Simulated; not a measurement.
**AlCu: the effect of functional**

Crystal: AlCu.

```
Cu Al
1.0
     2.97739    0.00000    0.00000
     0.00000    2.97739    0.00000
     0.00000    0.00000    2.97739
Cu Al
1 1
Direct
  0.50000 0.50000 0.50000
  0.00000 0.00000 0.00000
```

The cell comes from a database or a generator and needn't be the stable form of this composition.

The cell isn't the ideal one: volume scaled by 0.98.

Alike in all runs:

| Item | Value |
| --- | --- |
| Program | unnamed code |
| Task | single point |
| Potentials or basis | all-electron LAPW, scalar-relativistic |
| Cutoff | 237 eV (chosen from the basis error) |
| Basis error allowed | 0.001 eV/atom |
| k mesh | 9 × 9 × 9 |
| Occupations | fermi-dirac, width 0.05 eV |
| Spin | no spin polarisation |

Task: One run gave: pressure -6.5 GPa. Which functional did it use?
A. r2SCAN
B. PBEsol
C. LDA

Result: C.

```tsv
functional	pressure (GPa)
LDA	-6.5
PBEsol	-2.5
r2SCAN	-2.5
```

Runs at the PBE level aren't shown here.

Wall-clock times with 2 atoms in the input: LDA single point, 8.2 s; r2SCAN single point, 11 s. They ran on one thread of Intel Xeon at 2.7 GHz. The times give a sense of scale, and aren't a controlled comparison. The hosts were shared, so the times are rough. The program was a development build.
